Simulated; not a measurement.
**How much do the gradients of SeO2 depend on the method?**

Cell: a COD entry, its atoms then relaxed with PBE in this cell.

```cif
data_SeO2
_symmetry_space_group_name_H-M 'Pmc2_1'
_symmetry_Int_Tables_number 26
_cell_length_a 5.0722
_cell_length_b 4.4704
_cell_length_c 7.5309
_cell_angle_alpha 90.000
_cell_angle_beta 90.000
_cell_angle_gamma 90.000
loop_
_atom_site_label
_atom_site_type_symbol
_atom_site_symmetry_multiplicity
_atom_site_Wyckoff_symbol
_atom_site_fract_x
_atom_site_fract_y
_atom_site_fract_z
Se1 Se 2 b 0.5000 0.2596 0.0027
Se3 Se 2 a 0.0000 0.1222 0.3754
O5 O 4 c 0.2511 0.1609 0.8375
O9 O 2 b 0.5000 0.6214 0.9653
O11 O 2 a 0.0000 0.7442 0.6713
```

One atom of each set is listed.

First run. The numbers come from a DFT calculation (PBE, plane waves and PAW, scalar-relativistic, 420 eV cutoff, Γ-centred 5×5×3 k-points, Fermi–Dirac smearing 0.02 eV).

| site | V_zz (10²¹ V/m²) | η |
| --- | --- | --- |
| Se1 | -36.2 | 0.24 |
| Se3 | -36.4 | 0.23 |
| O5 | 14.21 | 0.98 |
| O9 | 13.45 | 0.31 |
| O11 | 13.33 | 0.27 |

Second run. The same atoms and settings, except that the functional is r2SCAN and the cutoff is 500 eV.

Task: What does the second run give?

Result: 

| site | V_zz | η | change of V_zz |
| --- | --- | --- | --- |
| Se1 | -38.9 | 0.24 | -2.64 |
| Se3 | -38.9 | 0.23 | -2.49 |
| O5 | -14.90 | 0.99 | – |
| O9 | 14.19 | 0.29 | +0.74 |
| O11 | 14.17 | 0.27 | +0.84 |

The largest change of V_zz along a kept axis is on Se1, from -36.2 to -38.9. In per cent, |V_zz| changes by +7 on Se, +6 on O (all sites that start above 0.5, bar those whose gradient vanishes or changes sign or whose main axis turns by over 40°). On O5 the largest principal value lies along another axis in the second run, so the two V_zz can't be compared directly.

For the second run: The largest force is 0.9 eV/Å, so the atoms aren't at the calculated equilibrium and relaxing them would move these values.

Timing: of two timed runs behind this (inputs of 12 atoms), the shorter needed 26 s of wall time and the longer 49 s, on one thread of Intel Xeon 6975P-C (Granite Rapids). Launch command: `dft run input.yaml --threads 1 --pin off --max-ram 2560MiB --backend cpu --events-out ev --progress --plain --runs-dir out`. The hosts were shared, and the program was a development build.
